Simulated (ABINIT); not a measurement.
# ZrC (Fm-3m) in ABINIT: notebook

The runs below take ZrC through single point, relaxation of cell and atoms, with PBEsol, LDA.

Everything below comes from runs of ABINIT 10.8.3 (patched build). Logs are shortened: lines on timing, memory, paths and dates and some standing lists are left out, and cuts for length are marked. The log counts tension as positive stress, the text compression.

## 1. Starting point

Symmetry: Fm-3m, No. 225, cubic system. Conventional cell: a = 4.730 Å, b = 4.730 Å, c = 4.730 Å, α = 90.00°, β = 90.00°, γ = 90.00°. Around Zr (site symmetry m-3m) lie 6 C at 2.37 Å. C (site symmetry m-3m) is surrounded by 6 Zr at 2.37 Å.

## 2. Single point, PBEsol

The input, run.abi:

```
# Pseudopotentials
pp_dirpath "./"
pseudos "Zr.upf, C.upf"

# Structure
acell 3*1.0 Angstrom
rprim
     0.0000000000     2.3650000000     2.3650000000
     2.3650000000     0.0000000000     2.3650000000
     2.3650000000     2.3650000000     0.0000000000
ntypat 2
znucl 40 6
natom 2
typat 1 2
xcart
     4.4692022847     4.4692022847     4.4692022847
     0.0000000000     0.0000000000     0.0000000000

# Plane-wave basis
ecut 37.0

# k points
kptopt 1
ngkpt 8 8 8
nshiftk 1
shiftk 0.0 0.0 0.0

# Exchange and correlation
ixc -116133

# Bands and occupations
nband 12
occopt 3
tsmear 0.05 eV

# SCF cycle
nstep 100
tolvrs 1.0e-10

# Output
iomode 3
prtwf 0
prtden 0
prteig 0
prtebands 0
enunit 1
```

Potentials or basis: PseudoDojo NC SR PBEsol v0.4.1 standard.

Command:

```console
$ mpirun --bind-to none -np 4 abinit run.abi > log 2>&1
```

run.abo:

```text
.Version 10.8.3 of ABINIT
 Symmetries : space group Fm -3 m (#225); Bravais cF (face-center cubic)
================================================================================
 Values of the parameters that define the memory need of the present run
     intxc =       0    ionmov =       0      iscf =       7    lmnmax =       6
     lnmax =       6     mgfft =      36  mpssoang =       3    mqgrid =    3001
     natom =       2  nloc_mem =       1    nspden =       1   nspinor =       1
    nsppol =       1      nsym =      48    n1xccc =    2501    ntypat =       2
    occopt =       3   xclevel =       2
       mpw =        1936          nfft =       46656          nkpt =          29
================================================================================
================================================================================

--------------------------------------------------------------------------------
------------- Echo of variables that govern the present computation ------------
--------------------------------------------------------------------------------
 -outvars: echo values of preprocessed input variables --------
            acell      1.8897261259E+00  1.8897261259E+00  1.8897261259E+00 Bohr
              amu      9.12240000E+01  1.20110000E+01
             ecut      3.70000000E+01 Hartree
           enunit           1
              ixc     -116133
         kptrlatt        8    0    0      0    8    0      0    0    8
          kptrlen      5.05632519E+01
            natom           2
            nband          12
            ngfft          36      36      36
             nkpt          29
            nstep         100
             nsym          48
           ntypat           2
           occopt           3
           prtden           0
        prtebands           0
           prteig           0
            prtwf           0
            rprim      0.0000000000E+00  2.3650000000E+00  2.3650000000E+00
                       2.3650000000E+00  0.0000000000E+00  2.3650000000E+00
                       2.3650000000E+00  2.3650000000E+00  0.0000000000E+00
          spgroup         225
           tolvrs      1.00000000E-10
           tsmear      1.83746611E-03 Hartree
            typat      1  2
           xangst      2.3649999984E+00  2.3649999984E+00  2.3649999984E+00
                      -1.6255821670E-09 -1.6255820850E-09 -1.6255821670E-09
            xcart      4.4692022847E+00  4.4692022847E+00  4.4692022847E+00
                      -3.0719050909E-09 -3.0719049358E-09 -3.0719050909E-09
             xred      4.9999999966E-01  4.9999999966E-01  4.9999999966E-01
                      -3.4367485940E-10 -3.4367489410E-10 -3.4367485940E-10
            znucl       40.00000    6.00000

================================================================================

 chkinp: Checking input parameters for consistency.

================================================================================
== DATASET  1 ==================================================================

--- !DatasetInfo
iteration_state: {dtset: 1, }
dimensions: {natom: 2, nkpt: 29, mband: 12, nsppol: 1, nspinor: 1, nspden: 1, mpw: 1936, }
cutoff_energies: {ecut:  37.0, pawecutdg:  -1.0, }
electrons: {nelect:   1.60000000E+01, charge:   0.00000000E+00, occopt:   3.00000000E+00, tsmear:   1.83746611E-03, }
meta: {optdriver: 0, ionmov: 0, optcell: 0, iscf: 7, paral_kgb: 0, }
...

 Real(R)+Recip(G) space primitive vectors, cartesian coordinates (Bohr,Bohr^-1):
 R(1)=  0.0000000  4.4692023  4.4692023  G(1)= -0.1118768  0.1118768  0.1118768
 R(2)=  4.4692023  0.0000000  4.4692023  G(2)=  0.1118768 -0.1118768  0.1118768
 R(3)=  4.4692023  4.4692023  0.0000000  G(3)=  0.1118768  0.1118768 -0.1118768
 Unit cell volume ucvol=  1.7853363E+02 bohr^3
 Angles (23,13,12)=  6.00000000E+01  6.00000000E+01  6.00000000E+01 degrees

 getcut: wavevector=  0.0000  0.0000  0.0000  ngfft=  36  36  36
         ecut(hartree)=     37.000   => boxcut(ratio)=   2.08013

--- Pseudopotential description ------------------------------------------------
- pspini: atom type   1  psp file is ./Zr.upf
12 -116133 2 -1 1604                          pspcod,pspxc,lmax,lloc,mmax
     nproj     2     2     2

- pspini: atom type   2  psp file is ./C.upf
12 -116133 1 -1 1248                          pspcod,pspxc,lmax,lloc,mmax
     nproj     2     2     0

   3.71785570E+02                                ecore*ucvol(ha*bohr**3)
--------------------------------------------------------------------------------

================================================================================

--- !BeginCycle
iteration_state: {dtset: 1, }
solver: {iscf: 7, nstep: 100, nline: 4, wfoptalg: 0, }
tolerances: {tolvrs: 1.00E-10, }
...

     iter   Etot(hartree)      deltaE(h)  residm     vres2
 ETOT  1  -56.487186689698    -5.649E+01 1.032E-01 8.227E+02
 ETOT  2  -56.391397053604     9.579E-02 1.129E-01 1.390E+03
 ETOT  3  -56.668868799036    -2.775E-01 2.200E-02 7.506E-01
 ETOT  4  -56.669088264817    -2.195E-04 1.536E-03 3.703E-01
 ETOT  5  -56.669074472939     1.379E-05 1.275E-03 3.993E-01
 ETOT  6  -56.669154624768    -8.015E-05 2.230E-04 5.120E-02
 ETOT  7  -56.669166491588    -1.187E-05 4.555E-05 2.557E-04
 ETOT  8  -56.669166548003    -5.641E-08 3.286E-05 7.463E-06
 ETOT  9  -56.669166549597    -1.594E-09 5.094E-05 2.904E-07
 ETOT 10  -56.669166549659    -6.253E-11 2.342E-05 3.013E-09
 ETOT 11  -56.669166549660    -7.034E-13 5.748E-05 8.579E-12

 At SCF step   11       vres2   =  8.58E-12 < tolvrs=  1.00E-10 =>converged.

 Cartesian components of stress tensor (hartree/bohr^3)
  sigma(1 1)=  2.88430708E-04  sigma(3 2)=  0.00000000E+00
  sigma(2 2)=  2.88430708E-04  sigma(3 1)=  0.00000000E+00
  sigma(3 3)=  2.88430708E-04  sigma(2 1)=  0.00000000E+00

--- !ResultsGS
iteration_state: {dtset: 1, }
comment   : Summary of ground state results
lattice_vectors:
- [  0.0000000,   4.4692023,   4.4692023, ]
- [  4.4692023,   0.0000000,   4.4692023, ]
- [  4.4692023,   4.4692023,   0.0000000, ]
lattice_lengths: [   6.32041,    6.32041,    6.32041, ]
lattice_angles: [ 60.000,  60.000,  60.000, ] # degrees, (23, 13, 12)
lattice_volume:   1.7853363E+02
convergence: {deltae: -7.034E-13, res2:  8.579E-12, residm:  5.748E-05, diffor: null, }
etotal    :  -5.66691665E+01
entropy   :   0.00000000E+00
fermie    :   4.02644721E-01
cartesian_stress_tensor: # hartree/bohr^3
- [  2.88430708E-04,   0.00000000E+00,   0.00000000E+00, ]
- [  0.00000000E+00,   2.88430708E-04,   0.00000000E+00, ]
- [  0.00000000E+00,   0.00000000E+00,   2.88430708E-04, ]
pressure_GPa:  -8.4859E+00
xred      :
- [  5.0000E-01,   5.0000E-01,   5.0000E-01, Zr]
- [ -3.4367E-10,  -3.4367E-10,  -3.4367E-10,  C]
cartesian_forces: # hartree/bohr
- [ -0.00000000E+00,  -0.00000000E+00,  -0.00000000E+00, ]
- [ -0.00000000E+00,  -0.00000000E+00,  -0.00000000E+00, ]
force_length_stats: {min:   0.00000000E+00, max:   0.00000000E+00, mean:   0.00000000E+00, }
...

 Integrated electronic density in atomic spheres:
 ------------------------------------------------
 Atom  Sphere_radius  Integrated_density
    1        2.00000          8.34888795
    2        2.00000          3.75667891
================================================================================

 ----iterations are completed or convergence reached----

 Mean square residual over all n,k,spin=   19.530E-08; max=  57.477E-06
 reduced coordinates (array xred) for    2 atoms
       0.499999999656      0.499999999656      0.499999999656
      -0.000000000344     -0.000000000344     -0.000000000344
 rms dE/dt=  0.0000E+00; max dE/dt=  0.0000E+00; dE/dt below (all hartree)
    1       0.000000000000      0.000000000000      0.000000000000
    2       0.000000000000      0.000000000000      0.000000000000

 cartesian coordinates (angstrom) at end:
    1      2.36499999837442     2.36499999837442     2.36499999837442
    2     -0.00000000162558    -0.00000000162558    -0.00000000162558

 cartesian forces (hartree/bohr) at end:
    1     -0.00000000000000    -0.00000000000000    -0.00000000000000
    2     -0.00000000000000    -0.00000000000000    -0.00000000000000
 frms,max,avg= 0.0000000E+00 0.0000000E+00   0.000E+00  0.000E+00  0.000E+00 h/b

 cartesian forces (eV/Angstrom) at end:
    1     -0.00000000000000    -0.00000000000000    -0.00000000000000
    2     -0.00000000000000    -0.00000000000000    -0.00000000000000
 frms,max,avg= 0.0000000E+00 0.0000000E+00   0.000E+00  0.000E+00  0.000E+00 e/A
 length scales=  1.889726125908  1.889726125908  1.889726125908 bohr
              =  1.000000000000  1.000000000000  1.000000000000 angstroms
 Fermi (or HOMO) energy (eV) =  10.95652   Average Vxc (eV)= -12.45400
 Eigenvalues (   eV  ) for nkpt=  29  k points:
 kpt#   1, nband= 12, wtk=  0.00195, kpt=  0.0000  0.0000  0.0000 (reduced coord)
 -37.06413  -14.81659  -14.81659  -14.81659   -0.22692   11.95995   11.95995   11.95995
  12.04990   12.04990   12.04990   13.75474
 prteigrs : prtvol=0 or 1, do not print more k-points.

--- !EnergyTerms
iteration_state     : {dtset: 1, }
comment             : Components of total free energy in Hartree
kinetic             :  1.82806590861717E+01
hartree             :  6.35728909264185E+00
xc                  : -1.20706584082380E+01
Ewald energy        : -4.68871307916027E+01
psp_core            :  2.08243999596670E+00
local_psp           : -2.95323582067317E+01
non_local_psp       :  5.10069893968451E+00
internal            : -5.66690602921076E+01
'-kT*entropy'       : -1.06257552481645E-04
total_energy        : -5.66691665496601E+01
total_energy_eV     : -1.54204657922063E+03
band_energy         : -4.04972397184806E+00
...

 Cartesian components of stress tensor (hartree/bohr^3)
  sigma(1 1)=  2.88430708E-04  sigma(3 2)=  0.00000000E+00
  sigma(2 2)=  2.88430708E-04  sigma(3 1)=  0.00000000E+00
  sigma(3 3)=  2.88430708E-04  sigma(2 1)=  0.00000000E+00

-Cartesian components of stress tensor (GPa)         [Pressure= -8.4859E+00 GPa]
- sigma(1 1)=  8.48592442E+00  sigma(3 2)=  0.00000000E+00
- sigma(2 2)=  8.48592442E+00  sigma(3 1)=  0.00000000E+00
- sigma(3 3)=  8.48592442E+00  sigma(2 1)=  0.00000000E+00

== END DATASET(S) ==============================================================
================================================================================

 -outvars: echo values of variables after computation  --------
            acell      1.8897261259E+00  1.8897261259E+00  1.8897261259E+00 Bohr
           etotal     -5.6669166550E+01
            fcart     -0.0000000000E+00 -0.0000000000E+00 -0.0000000000E+00
                      -0.0000000000E+00 -0.0000000000E+00 -0.0000000000E+00
            rprim      0.0000000000E+00  2.3650000000E+00  2.3650000000E+00
                       2.3650000000E+00  0.0000000000E+00  2.3650000000E+00
                       2.3650000000E+00  2.3650000000E+00  0.0000000000E+00
           strten      2.8843070847E-04  2.8843070847E-04  2.8843070847E-04
                       0.0000000000E+00  0.0000000000E+00  0.0000000000E+00
           xangst      2.3649999984E+00  2.3649999984E+00  2.3649999984E+00
                      -1.6255821670E-09 -1.6255820850E-09 -1.6255821670E-09
             xred      4.9999999966E-01  4.9999999966E-01  4.9999999966E-01
                      -3.4367485940E-10 -3.4367489410E-10 -3.4367485940E-10
 Calculation completed.
```

Wall time 7.2 s (4 MPI ranks of Arm Neoverse V2, shared host); peak memory 0.24 GiB.

What came out:

* Free energy: -1542.0466 eV
* Pressure: -8.5 GPa
* Band gap on the k mesh: none (metal or under the smearing width)
* Valence electrons inside the program's atomic spheres: Zr 8.35; C 3.76

## 3. Single point, PBEsol

The input, run.abi:

```
# Pseudopotentials
pp_dirpath "./"
pseudos "Zr.upf, C.upf"

# Structure
acell 6.3204064841 6.3204064841 6.3204064841
rprim
     0.0000000000     0.7071067812     0.7071067812
     0.7071067812     0.0000000000     0.7071067812
     0.7071067812     0.7071067812     0.0000000000
ntypat 2
znucl 40 6
natom 2
typat 1 2
xred
     0.5000000000     0.5000000000     0.5000000000
     0.0000000000     0.0000000000     0.0000000000

# Plane-wave basis
ecut 37.0

# k points
kptopt 1
ngkpt 8 8 8
nshiftk 1
shiftk 0.0 0.0 0.0

# Exchange and correlation
ixc -116133

# Bands and occupations
nband 12
occopt 3
tsmear 0.05 eV

# SCF cycle
nstep 100
tolvrs 1.0e-10

# Output
iomode 3
prtwf 0
prtden 0
prteig 0
prtebands 0
```

Potentials or basis: PseudoDojo NC SR PBEsol v0.4.1 standard.

Command:

```console
$ mpirun --bind-to none -np 4 abinit run.abi > log 2>&1
```

Run time: 6.6 s. Hardware: 4 MPI ranks of Arm Neoverse V2, shared host; peak memory 0.24 GiB.

Results (log left out):

| Property | Result |
| --- | --- |
| Free energy | -1542.0466 eV |
| Pressure | -8.5 GPa |
| Band gap on the k mesh | none (metal or under the smearing width) |
| Valence electrons inside the program's atomic spheres | Zr 8.35; C 3.76 |

Levels at points of the mesh, in eV from the Fermi level:
```tsv
k point	band 6	band 7	band 8	band 9	band 10	band 11
(0.00, 0.00, 0.00)	1.00	1.00	1.00	1.09	1.09	1.09
(0.50, 0.00, 0.00)	-5.22	-2.84	-2.84	4.44	4.44	5.25
(0.50, 0.50, 0.00)	-2.05	-1.71	0.10	0.10	4.41	5.58
```

## 4. Relaxation of cell and atoms, LDA

The input, run.abi:

```
# Pseudopotentials
pp_dirpath "./"
pseudos "Zr.upf, C.upf"

# Structure
acell 3*1.0
rprim
     0.0000000000     4.4692022847     4.4692022847
     4.4692022847     0.0000000000     4.4692022847
     4.4692022847     4.4692022847     0.0000000000
ntypat 2
znucl 40 6
natom 2
typat 1 2
chkprim 0
chksymtnons 0
tolsym 1.0e-6
xred
            1/2            1/2            1/2
            0.0            0.0            0.0

# Plane-wave basis
ecut 1115.666836 eV
ecutsm 0.5

# k points
kptopt 1
ngkpt 8 8 8
nshiftk 1
shiftk 0.0 0.0 0.0

# Exchange and correlation
ixc 7

# Bands and occupations
nband 12
occopt 3
tsmear 0.05 eV

# SCF cycle
nstep 80
tolvrs 1.0e-12

# Output
iomode 3
prteig 0
prtebands 0
prtwf 0
prtden 0

# Relaxation
ionmov 2
optcell 2
ntime 50
tolmxf 2.0e-5
dilatmx 1.08
```

Potentials or basis: PseudoDojo NC SR LDA v0.4.1 standard.

Command:

```console
$ mpirun --bind-to none -np 4 abinit run.abi > log 2>&1
```

Wall time 66 s (4 MPI ranks of Intel Xeon Platinum 8175M at 2.50GHz (Skylake/Cascade Lake), shared host); peak memory 0.32 GiB.

Results (log left out):

```yaml
Free_energy: -1545.2151 eV
Relaxed_volume: 12.52 Å³/atom
Relaxed_cell: a = 3.283 Å, b = 3.283 Å, c = 3.283 Å, α = 60.00°, β = 60.00°, γ = 60.00°
Space_group_after_relaxing_to_0.05_Å: Fm-3m (No. 225)
Energy_gained_by_relaxing: 28.5 meV/atom
Ionic_steps: 5
Pressure_after_relaxing: 0.0 GPa
Band_gap_on_the_k_mesh: none (metal or under the smearing width)
```

Step by step:
```tsv
step	energy change (eV)	largest force (eV/Å)	pressure (GPa)	volume (Å³)
1	0.0000	0.0000	-12.21	26.46
2	-0.0509	0.0000	-4.23	25.48
3	-0.0569	0.0000	0.30	25.00
4	-0.0569	0.0000	-0.01	25.03
5	-0.0569	0.0000	0.00	25.03
```

Final structure:
```xyz
2
Lattice="0.0000 2.3217 2.3217 2.3217 0.0000 2.3217 2.3217 2.3217 0.0000" Properties=species:S:1:pos:R:3 pbc="T T T"
Zr    2.3217    2.3217    2.3217
C     0.0000    0.0000    0.0000
```

LDA usually gives volumes a few per cent too small. Zero-point motion and thermal expansion aren't in these numbers.

[end of part 1 of 2]
